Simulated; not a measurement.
**A table of calculated 121Sb parameters**

All values are calculated (DFT, PBE, plane waves and PAW, scalar-relativistic, 420 eV cutoff), not measured. Q = -543.0 mb (Pyykkö 2018), I = 5/2. The cells come from the COD and the Materials Project (computed, not necessarily observed phases), with the atoms as given or relaxed (PBE, cell held). Spin–orbit coupling is left out, which moves gradients at and beside heavy atoms (Ba, Cs, La) by some per cent and at some sites by far more. At most two sites a crystal are listed; metals, magnetic cells and gradients under 0.03 × 10²¹ V/m² (0.12 where the gap is under 1 eV) that symmetry doesn't force to zero are left out, and those under about 0.1 are uncertain even in sign. On Sb the PAW files miss all-electron gradients by over 10 % at some sites.

```
     crystal  space group                              first shell of Sb  C_Q (MHz)     η
      Sb2Se3         Pnma       3 Se at 2.71 Å; also 3 Se at 3.16–3.17 Å        132  0.49
    Na3SbTe3        P2_13                                 3 Te at 2.83 Å        155  0.00
      Sb2Se3         Pnma  3 Se at 2.63–2.80 Å; also 4 Se at 3.00–3.44 Å        180  0.00
    SrLiSbS3       P2_1/c         3 S at 2.46–2.53 Å; also 1 S at 3.13 Å        255  0.36
Cs3Ag9Sb4S12          I-4                             3 S at 2.47–2.50 Å        304  0.19
  MgSb2P2O10           P1    3 O at 2.01–2.11 Å; also 3 O at 2.56–2.65 Å        307  0.07
   K6MgSb2S8           P1                             3 S at 2.42–2.49 Å        319  0.36
      AlSbO3           P1                             3 O at 1.91–2.14 Å        513  0.63
      AlSbO3           P1                             3 O at 1.91–2.14 Å        513  0.62
   K6MgSb2S8           P1                             4 S at 2.37–2.41 Å      -62.2  0.50
  BaCaLaSbO6          P-1                             6 O at 2.01–2.06 Å       41.8  0.44
  BaCaLaSbO6          P-1                             6 O at 2.01–2.06 Å       42.5  0.85
  MgSb2P2O10           P1                             6 O at 1.91–2.21 Å        394  0.26
```

By the number of first neighbours, |C_Q| spans 132 to 513 MHz with 3, 42 to 394 MHz with 6.

In Sb2Se3 small gradients can still move by 0.1 × 10²¹ V/m² or more with the k-mesh.

The crystals are a selection from a larger pool of database entries, not a random sample of it.

Cost: 8 timed runs behind this (inputs of 15 to 28 atoms) took 89 s to 7.2 min of wall time each (median 3.7 min), on 1 to 2 threads of various Arm Neoverse and Intel Xeon processors. Launch command of the longest: `dft run input.yaml --threads 1 --pin off --max-ram 3072MiB --backend cpu --events-out ev --progress --plain --runs-dir out`. The hosts were shared, and the program was a development build.
